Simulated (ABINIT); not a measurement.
# HfB (P1) in ABINIT: single point with RPBE

Aim: the single point of HfB with RPBE.

Everything below comes from runs of ABINIT 10.8.3 (patched build). Logs are shortened: lines on timing, memory, paths and dates and some standing lists are left out, and cuts for length are marked. The log counts tension as positive stress, the text compression.

## Step 1: The cell of the first run

The typed cell holds 4 atoms: a = 3.177 Å, b = 3.177 Å, c = 5.503 Å, α = 73.22°, β = 73.22°, γ = 60.00°.

## Step 2: Single point, RPBE (cell squeezed)

Input file run.abi:

```
# Pseudopotentials
pp_dirpath "./"
pseudos "Hf.GGA_PBE-dft.xml, B.GGA_PBE-dft.xml"

# Structure
acell 3*1.0 Angstrom
rprim
     0.0000000000    -2.2466801886    -2.2466801886
    -2.2466801886     0.0000000000    -2.2466801886
     2.2466801886     2.2466801886    -4.4933603771
ntypat 2
znucl 72 5
natom 4
typat 1 1 2 2
xred
     0.8538093400     0.6632649900     0.6869591400
     0.1461906600     0.3367350100     0.3130408600
     0.3814757100     0.5393507700     0.4673445000
     0.1185242900     0.9606492300     0.0326555000
chkprim 0
chksymtnons 0
tolsym 1.0e-6

# Plane-wave basis
ecut 12.0
pawecutdg 24.0
pawxcdev 0
pawovlp -1

# k points
kptopt 1
ngkpt 8 8 4
nshiftk 1
shiftk 0.0 0.0 0.0

# Exchange and correlation
ixc 15

# Bands and occupations
nband 35
occopt 3
tsmear 0.05 eV

# SCF cycle
nstep 100
tolvrs 1.0e-9

# Output
iomode 3
prtwf 0
prteig 0
prtebands 0
prtden 1
prtvha 1
prtvclmb 1
prtpot 1
```

Potentials or basis: unnamed-code PAW PBE default generated set, frozen core.

On the command line:

```sh
> abinit run.abi > log 2>&1
```

run.abo:

```text
[... set-up lines left out ...]
 ETOT  1  -620.21825259100    -6.202E+02 6.694E+00 3.178E+01
 ETOT  2  -623.11371778421    -2.895E+00 6.633E-02 1.632E+01
 ETOT  3  -623.01540056349     9.832E-02 3.376E-02 2.637E+00
 ETOT  4  -623.02248256544    -7.082E-03 1.238E-02 9.171E-01
 ETOT  5  -623.01848785143     3.995E-03 1.198E-02 6.281E-02
 ETOT  6  -623.01761001317     8.778E-04 5.820E-03 8.976E-03
 ETOT  7  -623.01811366019    -5.036E-04 6.721E-03 6.405E-03
 ETOT  8  -623.01810557810     8.082E-06 1.989E-03 2.475E-03
 ETOT  9  -623.01819319703    -8.762E-05 2.005E-03 1.391E-03
 ETOT 10  -623.01822771884    -3.452E-05 1.969E-03 6.897E-04
[... 15 lines left out ...]
 ETOT 26  -623.01822888765    -5.310E-09 1.938E-04 4.654E-08
 ETOT 27  -623.01822888861    -9.661E-10 1.414E-04 7.807E-08
 ETOT 28  -623.01822888857     4.081E-11 1.381E-04 1.167E-07
 ETOT 29  -623.01822888915    -5.740E-10 9.275E-05 1.230E-07
 ETOT 30  -623.01822888802     1.124E-09 1.091E-04 8.386E-08
 ETOT 31  -623.01822888646     1.564E-09 7.246E-05 6.286E-09
 ETOT 32  -623.01822888693    -4.685E-10 8.399E-05 4.496E-09
 ETOT 33  -623.01822888715    -2.246E-10 5.516E-05 1.307E-09
 ETOT 34  -623.01822888717    -1.330E-11 6.336E-05 1.257E-09
 ETOT 35  -623.01822888715     1.478E-11 4.128E-05 1.816E-10

 At SCF step   35       nres2   =  1.82E-10 < tolvrs=  1.00E-09 =>converged.

 Cartesian components of stress tensor (hartree/bohr^3)
  sigma(1 1)= -1.74940394E-03  sigma(3 2)=  6.86569522E-04
  sigma(2 2)= -4.68405438E-03  sigma(3 1)= -3.15243170E-04
  sigma(3 3)= -4.64005295E-03  sigma(2 1)= -6.37499143E-04

--- !ResultsGS
iteration_state: {dtset: 1, }
comment   : Summary of ground state results
lattice_vectors:
- [  0.0000000,  -4.2456102,  -4.2456102, ]
- [ -4.2456102,   0.0000000,  -4.2456102, ]
- [  4.2456102,   4.2456102,  -8.4912205, ]
lattice_lengths: [   6.00420,    6.00420,   10.39958, ]
lattice_angles: [ 73.221,  73.221,  60.000, ] # degrees, (23, 13, 12)
lattice_volume:   3.0611200E+02
convergence: {deltae:  1.478E-11, res2:  1.816E-10, residm:  4.128E-05, diffor: null, }
etotal    :  -6.23018229E+02
entropy   :   0.00000000E+00
fermie    :   3.57504394E-01
cartesian_stress_tensor: # hartree/bohr^3
- [ -1.74940394E-03,  -6.37499143E-04,  -3.15243170E-04, ]
- [ -6.37499143E-04,  -4.68405438E-03,   6.86569522E-04, ]
- [ -3.15243170E-04,   6.86569522E-04,  -4.64005295E-03, ]
pressure_GPa:   1.0860E+02
xred      :
- [  8.5381E-01,   6.6326E-01,   6.8696E-01, Hf]
- [  1.4619E-01,   3.3674E-01,   3.1304E-01, Hf]
- [  3.8148E-01,   5.3935E-01,   4.6734E-01,  B]
- [  1.1852E-01,   9.6065E-01,   3.2656E-02,  B]
cartesian_forces: # hartree/bohr
- [  7.31156466E-02,   4.06902549E-01,  -1.63856331E-01, ]
- [ -1.88044526E-03,  -1.06687251E-01,   4.03454396E-01, ]
- [ -2.45336343E-02,  -2.73640537E-01,  -2.60207566E-01, ]
- [ -4.67015671E-02,  -2.65747602E-02,   2.06095007E-02, ]
force_length_stats: {min:   5.75500284E-02, max:   4.44707183E-01, mean:   3.24496665E-01, }
...

 Integrated electronic density in atomic spheres:
 ------------------------------------------------
 Atom  Sphere_radius  Integrated_density
    1        2.63806         25.23149445
    2        2.63806         25.68479452
    3        2.17696          5.41285766
    4        2.17696          2.81601157

================================================================================

 ----iterations are completed or convergence reached----

 Mean square residual over all n,k,spin=   18.025E-09; max=  41.277E-06
 reduced coordinates (array xred) for    4 atoms
       0.853809340000      0.663264990000      0.686959140000
       0.146190660000      0.336735010000      0.313040860000
       0.381475710000      0.539350770000      0.467344500000
       0.118524290000      0.960649230000      0.032655500000
 rms dE/dt=  1.8329E+00; max dE/dt=  3.8868E+00; dE/dt below (all hartree)
    1       1.031880529657     -0.385246520936     -3.429303140628
    2       1.259958646830      1.704929537372      3.886763622512
    3      -2.266509964433     -1.208897101601     -0.943541237594
    4      -0.025325151543     -0.110773687657      0.486109802957

 cartesian coordinates (angstrom) at end:
    1      0.05323317739072    -0.37485903880395    -6.49513582220731
    2     -0.05323317739072     0.37485903880395    -2.49158493209269
    3     -0.16177506026398     0.19291970931205    -4.16874986850989
    4     -2.08490512833602    -0.19291970931205    -2.57129069724011

 cartesian forces (hartree/bohr) at end:
    1      0.07311564662917     0.40690254866690    -0.16385633056851
    2     -0.00188044526423    -0.10668725106666     0.40345439591045
    3     -0.02453363425636    -0.27364053742179    -0.26020756606761
    4     -0.04670156710859    -0.02657476017845     0.02060950072567
 frms,max,avg= 2.0785144E-01 4.0690255E-01   5.261E-08 -4.283E-07  6.674E-07 h/b

 cartesian forces (eV/Angstrom) at end:
    1      3.75975771709014    20.92377032802807    -8.42583129263135
    2     -0.09669638332825    -5.48607902693373    20.74645918419694
    3     -1.26157019702537   -14.07116218910394   -13.38041102925317
    4     -2.40149113673652    -1.36652911199039     1.05978313768759
 frms,max,avg= 1.0688151E+01 2.0923770E+01   2.705E-06 -2.202E-05  3.432E-05 e/A
 length scales=  1.889726125908  1.889726125908  1.889726125908 bohr
              =  1.000000000000  1.000000000000  1.000000000000 angstroms
 Fermi (or HOMO) energy (hartree) =   0.35750   Average Vxc (hartree)=  -0.46976
 Eigenvalues (hartree) for nkpt= 132  k points:
 kpt#   1, nband= 35, wtk=  0.00391, kpt=  0.0000  0.0000  0.0000 (reduced coord)
  -1.88944   -1.86553   -0.81030   -0.73779   -0.73093   -0.72108   -0.71293   -0.69005
  -0.05463   -0.05320   -0.04925   -0.04633   -0.04493   -0.04275   -0.04048   -0.03926
  -0.03422   -0.03219   -0.03099   -0.02890   -0.02808   -0.02648   -0.02191    0.12067
   0.15818    0.23270    0.24668    0.35624    0.39071    0.40198    0.41914    0.45512
   0.46088    0.50581    0.52948
      occupation numbers for kpt#   1
   2.00000    2.00000    2.00000    2.00000    2.00000    2.00000    2.00000    2.00000
   2.00000    2.00000    2.00000    2.00000    2.00000    2.00000    2.00000    2.00000
   2.00000    2.00000    2.00000    2.00000    2.00000    2.00000    2.00000    2.00000
   2.00000    2.00000    2.00000    1.33222    0.00000    0.00000    0.00000    0.00000
   0.00000    0.00000    0.00000
 prteigrs : prtvol=0 or 1, do not print more k-points.

--- !EnergyTerms
iteration_state     : {dtset: 1, }
comment             : Components of total free energy in Hartree
kinetic             :  3.67481517595753E+01
hartree             :  1.93072194822955E+02
xc                  : -2.50740571787020E+01
Ewald energy        : -3.65635958672390E+02
psp_core            :  2.71032302362948E+01
local_psp           : -4.27192074206665E+02
PAW spherical_terms : -6.20391911260862E+01
internal            : -6.23017704365018E+02
'-kT*entropy'       : -5.22853510290097E-04
total_energy        : -6.23018227218528E+02
total_energy_eV     : -1.69531896191297E+04
...

--- !EnergyTermsDC
iteration_state     : {dtset: 1, }
comment             : '"Double-counting" decomposition of free energy'
band_energy         : -1.44768430962821E+01
Ewald energy        : -3.65635958672390E+02
psp_core            :  2.71032302362948E+01
xc_dc               : -1.94956883611821E+02
PAW spherical_terms : -7.50512508894418E+01
internal            : -6.23017706033640E+02
'-kT*entropy'       : -5.22853510290097E-04
total_energy_dc     : -6.23018228887150E+02
total_energy_dc_eV  : -1.69531896645352E+04
...

--- !EnergyTermsWithPAWCore
iteration_state     : {dtset: 1, }
comment             : 'Components of total free energy, including PAW core contributions'
Total energy        : -2.77508844648851E+04
Total energy DC     : -2.77508844665537E+04
Total energy (eV)   : -7.55140035841582E+05
Total energy DC (eV): -7.55140035886988E+05
...

 Cartesian components of stress tensor (hartree/bohr^3)
  sigma(1 1)= -1.74940394E-03  sigma(3 2)=  6.86569522E-04
  sigma(2 2)= -4.68405438E-03  sigma(3 1)= -3.15243170E-04
  sigma(3 3)= -4.64005295E-03  sigma(2 1)= -6.37499143E-04

-Cartesian components of stress tensor (GPa)         [Pressure=  1.0860E+02 GPa]
- sigma(1 1)= -5.14692408E+01  sigma(3 2)=  2.01995727E+01
- sigma(2 2)= -1.37809638E+02  sigma(3 1)= -9.27477428E+00
- sigma(3 3)= -1.36515071E+02  sigma(2 1)= -1.87558723E+01

== END DATASET(S) ==============================================================
================================================================================

 -outvars: echo values of variables after computation  --------
            acell      1.8897261259E+00  1.8897261259E+00  1.8897261259E+00 Bohr
           etotal     -6.2301822889E+02
            fcart      7.3115646629E-02  4.0690254867E-01 -1.6385633057E-01
                      -1.8804452642E-03 -1.0668725107E-01  4.0345439591E-01
                      -2.4533634256E-02 -2.7364053742E-01 -2.6020756607E-01
                      -4.6701567109E-02 -2.6574760178E-02  2.0609500726E-02
            rprim      0.0000000000E+00 -2.2466801886E+00 -2.2466801886E+00
                      -2.2466801886E+00  0.0000000000E+00 -2.2466801886E+00
                       2.2466801886E+00  2.2466801886E+00 -4.4933603771E+00
           strten     -1.7494039355E-03 -4.6840543800E-03 -4.6400529454E-03
                       6.8656952195E-04 -3.1524317020E-04 -6.3749914280E-04
           xangst      5.3233177391E-02 -3.7485903880E-01 -6.4951358222E+00
                      -5.3233177391E-02  3.7485903880E-01 -2.4915849321E+00
                      -1.6177506026E-01  1.9291970931E-01 -4.1687498685E+00
                      -2.0849051283E+00 -1.9291970931E-01 -2.5712906972E+00
             xred      8.5380934000E-01  6.6326499000E-01  6.8695914000E-01
                       1.4619066000E-01  3.3673501000E-01  3.1304086000E-01
                       3.8147571000E-01  5.3935077000E-01  4.6734450000E-01
                       1.1852429000E-01  9.6064923000E-01  3.2655500000E-02
 Calculation completed.
```

Wall time 6.9 min (1 thread of Arm Neoverse V1, shared host); peak memory 0.39 GiB.

Results:

```yaml
Free_energy: -16953.1897 eV
Largest_force: 22.868 eV/Å
Band_gap_on_the_k_mesh: none (metal or under the smearing width)
```

Forces in eV/Å, atoms in the order of the input:
```
Hf    3.760  20.924  -8.426
Hf   -0.097  -5.486  20.746
B    -1.262 -14.071 -13.380
B    -2.401  -1.367   1.060
```

Caveat: the cutoff is too short for stress, so the log's stress isn't used; the atomic spheres overlap; the PAW data sets were made with another functional, which shifts forces and pressure a little. Spin-orbit coupling is left out, which matters for the levels of Hf.
